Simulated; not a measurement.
A surface is cut from this relaxed crystal of Hf$_{2}$S:

```
Hf S
1.0
     3.38818    0.00000    0.00000
    -1.69409    2.93425    0.00000
     0.00000    0.00000   11.80504
Hf S
4 2
Direct
  0.66667 0.33333 0.89940
  0.33333 0.66667 0.39940
  0.66667 0.33333 0.60060
  0.33333 0.66667 0.10060
  0.00000 0.00000 0.75000
  0.00000 0.00000 0.25000
```

Miller indices refer to the conventional cell of P6_3/mmc (No. 194), a = 3.388 Å, b = 3.388 Å, c = 11.805 Å, α = 90.00°, β = 90.00°, γ = 120.00°.

The (001) slab of 9 planes, 15.3 Å thick with 15 Å of vacuum as cut; outer planes Hf (top) and Hf (bottom).

Method: DFT PBE, scalar-relativistic, plane waves, PAW. Settings: cutoff 420 eV, Γ-centred mesh 12×12×1 on the computed 9-atom cell, Gaussian smearing of 0.10 eV; no spin polarisation. A dipole correction removes the field between periodic images along c.

Results for the relaxed slab:

```yaml
Surface_energy_mean_of_both_faces: 2.32 J/m²
Work_function: 4.36 eV
```

Relaxation lowers the energy by 0.018 J/m² a face; the largest move is 0.053 Å.

```csv
plane (bottom to top),atoms,"spacing to next, bulk (Å)",relaxed (Å),change (%)
1,Hf,1.764,1.716,-2.7
2,S,1.764,1.744,-1.1
3,Hf,2.375,2.394,+0.8
4,Hf,1.764,1.760,-0.2
5,S,1.764,1.760,-0.2
6,Hf,2.375,2.394,+0.8
7,Hf,1.764,1.744,-1.1
8,S,1.764,1.716,-2.7
9,Hf,,,
```

Spin–orbit coupling is left out, which can shift energies with elements as heavy as these.

Wall time of the runs, where recorded: PBE single point (2 runs, 6 to 9 atoms), 63 to 83 s each; PBE cell relaxation (6 atoms), 4.1 min; PBE relaxation (9 atoms), 5 min. They ran on one thread of various Arm Neoverse and Intel Xeon processors. Each time covers all that its run computed. The hosts were shared, and the program was a development build.
